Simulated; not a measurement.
Crystal: InRh.

```
In Rh
1.0
     3.19600    0.00000    0.00000
     0.00000    3.19600    0.00000
     0.00000    0.00000    3.19600
In Rh
1 1
Direct
  0.50000 0.50000 0.50000
  0.00000 0.00000 0.00000
```

* Program: an electronic-structure code
* Task: relaxation of cell and atoms
* Functional: HSEsol
* Potentials or basis: built-in PAW
* Cutoff: 420 eV (not typed: the program's choice for these potentials)
* k mesh: 4 × 4 × 4
* Occupations: fermi-dirac, width 0.05 eV
* Spin: no spin polarisation

At the start: volume 16.32 Å³/atom.

Task: How do energy, volume and symmetry change on relaxing?

Result: It ends after 4 steps and the volume is 15.98 Å³/atom (-2.1 %); space group Pm-3m (No. 221, to 0.05 Å).

The path:
```csv
step,energy change (eV),largest force (eV/Å),volume (Å³)
1,0.0000,0.0000,32.65
2,-0.0085,0.0000,32.00
3,-0.0085,0.0000,31.96
4,-0.0081,0.0000,31.96
```

Final structure:
```
In Rh
1.0
     3.17340    0.00000    0.00000
     0.00000    3.17340    0.00000
     0.00000    0.00000    3.17340
In Rh
1 1
Direct
  0.50000 0.50000 0.50000
  0.00000 0.00000 0.00000
```

Caveat: the k mesh is coarse (spacing up to 0.49 Å⁻¹), so the values aren't converged, least of all with exact exchange; the plane-wave basis is chosen anew once the cell has moved, so the energies of steps on either side of that aren't comparable; the PAW data sets come from PBE, with cores solved anew for the run's functional, which leaves a small shift of forces and pressure.

The HSEsol cell relaxation behind this (2 atoms in its input) took 41 s (wall time) on one NVIDIA H100 GPU, with 2 threads of AMD EPYC 7R13 (Zen 3). The host was shared, so the time is rough. The program was a development build.
